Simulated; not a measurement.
This script for an equation of state with a fit of NaF, space group Fm-3m with the Python package of the program (0.2.0) holds a mistake.

`run_eos.py`:
```python
'''Equation of state of NaF.'''

import dft
import numpy as np

VECTORS = np.array([
    [0.0, 2.32, 2.32],
    [2.32, 0.0, 2.32],
    [2.32, 2.32, 0.0],
])
SITES = [
    ('Na', [0.0, 0.0, 0.0]),
    ('F', [0.32, 0.32, 0.32]),
]


def build(cell):
    crystal = dft.Crystal(lattice=dft.Lattice.of(cell))
    for symbol, position in SITES:
        crystal = crystal.atom(symbol, position)
    return crystal

# scale the volume, keep shape and fractions
volumes, energies, pressures = [], [], []
for scale in np.linspace(0.88, 1.12, 7):
    cell = VECTORS * scale ** (1 / 3)
    model = (
        build(cell).calculation()
        .functional('PBEsol')
        .pseudopotentials('paw')
        .basis(470)
        .occupations('Fixed')
        .scf(max_iterations=70)
        .kpoints(8, 8, 8)
        .stress()
    )
    data = model.run(threads=1, pin='off').report
    volumes.append(abs(np.linalg.det(cell)) / len(SITES))
    energies.append(data['free_energy_ev'] / len(SITES))
    pressures.append(np.trace(data['stress_gpa']) / 3)
    print(f'V = {volumes[-1]:8.4f} A^3/atom  F = {energies[-1]:.5f} eV/atom  P = {pressures[-1]:8.3f} GPa')

# third-order Birch-Murnaghan: a cubic in V^(-2/3)
x = np.array(volumes) ** (-2 / 3)
poly = np.polynomial.Polynomial.fit(x, energies, 3).convert()
roots = poly.deriv().roots()
x0 = min((r.real for r in roots if abs(r.imag) < 1e-9 and poly.deriv(2)(r.real) > 0), key=lambda r: abs(r - x.mean()))
v0 = x0 ** -1.5
b0 = 4 / 9 * poly.deriv(2)(x0) * v0 ** (-7 / 3) * 160.21766
b1 = 4 + 2 / 3 * x0 * poly.deriv(3)(x0) / poly.deriv(2)(x0)
print(f'V0 = {v0:.4f} A^3/atom, B0 = {b0:.1f} GPa, dB/dP = {b1:.2f}')
```

```console
$ python run_eos.py
V =  10.9887 A^3/atom  F = -1138.66903 eV/atom  P =   44.331 GPa
V =  11.4882 A^3/atom  F = -1138.79442 eV/atom  P =   36.369 GPa
V =  11.9877 A^3/atom  F = -1138.89724 eV/atom  P =   29.801 GPa
V =  12.4872 A^3/atom  F = -1138.98139 eV/atom  P =   24.352 GPa
V =  12.9867 A^3/atom  F = -1139.05002 eV/atom  P =   19.811 GPa
V =  13.4861 A^3/atom  F = -1139.10569 eV/atom  P =   16.010 GPa
V =  13.9856 A^3/atom  F = -1139.15042 eV/atom  P =   12.813 GPa
V0 = 17.7440 A^3/atom, B0 = 31.7 GPa, dB/dP = 4.40
```

The script ran to its end, but the result can't be trusted. Why?

The fault: Cartesian positions are read as fractions. The correction:

```diff
--- before
+++ after
@@ -12,3 +12,3 @@
     ('Na', [0.0, 0.0, 0.0]),
-    ('F', [0.32, 0.32, 0.32]),
+    ('F', [0.5, 0.5, 0.5]),
 ]
```

After the fix:

```console
$ python run_eos.py
V =  10.9887 A^3/atom  F = -1139.43317 eV/atom  P =    7.752 GPa
V =  11.4882 A^3/atom  F = -1139.45194 eV/atom  P =    4.416 GPa
V =  11.9877 A^3/atom  F = -1139.46142 eV/atom  P =    1.769 GPa
V =  12.4872 A^3/atom  F = -1139.46353 eV/atom  P =   -0.338 GPa
V =  12.9867 A^3/atom  F = -1139.45976 eV/atom  P =   -2.018 GPa
V =  13.4861 A^3/atom  F = -1139.45130 eV/atom  P =   -3.359 GPa
V =  13.9856 A^3/atom  F = -1139.43913 eV/atom  P =   -4.425 GPa
V0 = 12.3988 A^3/atom, B0 = 48.5 GPa, dB/dP = 4.64
```

Total energies depend on the potentials; only differences at equal settings carry meaning. Pressure is positive in compression. The starting cell is as deposited in a crystallographic database; the results hold for this polymorph, which needn't be the stable one. Wall time of the script: 8.6 s on 1 thread of Arm Neoverse N1, on a shared host, peak memory 0.33 GiB.
